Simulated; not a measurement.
# From the elastic tensor of MgO at 11 GPa (stress–strain coefficients) to moduli and sound speeds

Level of theory: DFT PBEsol, scalar-relativistic, plane waves, PAW. Plane waves to 420 eV; Γ-centred k mesh 10×10×10; fixed occupations. No spin polarisation.

It takes space group Fm-3m (No. 225, cubic). The conventional cell has a = 4.129 Å, b = 4.129 Å, c = 4.129 Å, α = 90.00°, β = 90.00°, γ = 90.00°. Mg (site symmetry m-3m) is surrounded by 6 O at 2.06 Å. O (site symmetry m-3m) is surrounded by 6 Mg at 2.06 Å.

Relaxed-ion constants (GPa, on the Cartesian axes of the calculation):
```
391.0 106.9 106.9   0.0   0.0   0.0
106.9 391.0 106.9   0.0   0.0   0.0
106.9 106.9 391.0   0.0   0.0   0.0
  0.0   0.0   0.0 154.8   0.0   0.0
  0.0   0.0   0.0   0.0 154.8   0.0
  0.0   0.0   0.0   0.0   0.0 154.8
```

Density 3.804 g/cm³; 2 atoms in 17.59 Å³.

The values that follow are for a polycrystal of randomly turned grains, by Hill's mean where one number stands.

With S = C⁻¹: B_V = (C11+C22+C33+2(C12+C13+C23))/9, G_V = (C11+C22+C33−C12−C13−C23+3(C44+C55+C66))/15, 1/B_R = S11+S22+S33+2(S12+S13+S23), 15/G_R = 4(S11+S22+S33−S12−S13−S23)+3(S44+S55+S66); Hill is their mean. Then v_l = √((B+4G/3)/ρ), v_t = √(G/ρ), v_m = [(2/v_t³+1/v_l³)/3]^(−1/3) and Θ = (ħ/k_B)·v_m·(6π²n/V)^(1/3) for n atoms in the volume V; E = 9BG/(3B+G), ν = (3B−2G)/(2(3B+G)) and A^U = 5G_V/G_R + B_V/B_R − 6.

| Property | Result |
| --- | --- |
| Bulk modulus, Voigt / Reuss / Hill | 201.6 / 201.6 / 201.6 GPa |
| Shear modulus, Voigt / Reuss / Hill | 149.7 / 149.4 / 149.6 GPa |
| Young's modulus | 360 GPa |
| Poisson ratio | 0.203 |
| Pugh ratio B/G | 1.35 |
| Universal anisotropy index | 0.01 |
| Longitudinal and transverse sound speeds | 10268 and 6270 m/s |
| Debye temperature from the mean sound speed | 999 K |

Cost: 1 run of about 0.086 core-minutes, on Intel Xeon Platinum 8488C (Sapphire Rapids) (shared hosts).

Compressed MgO is stiff and, for a rocksalt crystal, unusually close to elastically isotropic: C44 only slightly exceeds half the difference between C11 and C12, so the Voigt and Reuss shear moduli nearly coincide. At ambient pressure MgO is distinctly more anisotropic. Compression raises C11 steeply because the short-range Mg–O repulsion acts head-on along the cube axes, whereas C44, which shears these contacts sideways, responds weakly. The near-isotropy is therefore probably a balance particular to this pressure range, with the anisotropy expected to reverse on further compression.

C12 (106.9 GPa) lies well below C44 (154.8 GPa), whereas purely central pair forces under pressure would place it above. Ionic bonding here thus cannot be reduced to rigid ions with pair potentials; the likely source is the many-body response of the soft oxide ion, whose size adjusts to its surroundings. The low B/G ratio reflects strong resistance to shear, but does not settle whether the crystal is brittle, since that depends on dislocation glide and fracture.
